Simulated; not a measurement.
## CaO with Sb replacing Ca, one structure, two calculations

Cell: a supercell of CaO (rock salt type, Fm-3m) built from an entry of the Crystallography Open Database (COD), with the ions relaxed around the defect (PBE).

Space group Fm-3m (No. 225); a = 14.4390 Å.

| site | Wyckoff | site symmetry | x | y | z |
| --- | --- | --- | --- | --- | --- |
| Sb | 4a | m-3m | 0.0000 | 0.0000 | 0.0000 |
| Ca2 | 48h | m.m2 | 0.1679 | 0.1679 | 0.0000 |
| Ca5 | 32f | .3m | 0.3332 | 0.1668 | 0.1668 |
| Ca15 | 24e | 4m.m | 0.5000 | 0.5000 | 0.3344 |
| O28 | 32f | .3m | 0.1663 | 0.1663 | 0.1663 |
| O30 | 24e | 4m.m | 0.5000 | 0.5000 | 0.1649 |
| O32 | 48i | m.m2 | 0.5000 | 0.3335 | 0.3335 |
| O41 | 4b | m-3m | 0.5000 | 0.5000 | 0.5000 |

One atom of each set is listed; the run and its k-mesh use a cell of 54 atoms with edges of 10.21, 10.21, 10.21 Å.

First run. Method: Kohn–Sham DFT, PBE, plane waves and PAW, scalar-relativistic, 420 eV cutoff, Γ-centred 2×2×2 k-points, Fermi–Dirac smearing 0.01 eV, cell charge +1.

| site | V_zz (10²¹ V/m²) | η |
| --- | --- | --- |
| Sb | 0.00 | – |
| Ca2 | -0.52 | 0.64 |
| Ca5 | 0.021 | 0.00 |
| Ca15 | 0.96 | 0.00 |
| O28 | 0.014 | 0.00 |
| O30 | 3.97 | 0.00 |
| O32 | 0.087 | 0.41 |

Second run. The same atoms and settings, except that the functional is r2SCAN and the cutoff is 500 eV.

(1) What does the second run give?

## Answers

(1) 

```
site   V_zz     η  change of V_zz
  Sb   0.00     –            0.00
 Ca2  -0.53  0.56           -0.01
 Ca5  0.021  0.00            0.00
Ca15   0.95  0.00           -0.01
 O28  0.031  0.00           +0.02
 O30   4.18  0.00           +0.21
 O32  0.099  0.22           +0.01
```

The largest change of V_zz is on O30, from 3.97 to 4.18. In per cent, |V_zz| changes by 0 to +2 on Ca, +5 on O (all sites that start above 0.5). Other sites without a gradient aren't listed.

The defect repeats with the cell of 54 atoms, so it feels its images: sites between two images don't show the values beside a lone defect, and zeros or small values of η there can come from the images' arrangement. The relaxation keeps the site symmetry m-3m of the start, so the impurity can't leave its site; a start off the site could end lower. A uniform background compensates the cell's charge. Without spin–orbit coupling (the program notes it for Sb) the gradients can shift by some per cent, and by up to a factor of two, as the program warns.

Of two timed runs behind this (inputs of 54 atoms), the shorter took 2.7 min of wall time and the longer 3.7 min, on one thread of Intel Xeon Platinum 8259CL (Skylake/Cascade Lake). Launch command: `dft run input.yaml --threads 1 --pin off --max-ram 3072MiB --backend cpu --events-out ev --progress --plain --runs-dir out`. The hosts were shared with other jobs. The program was a development build.
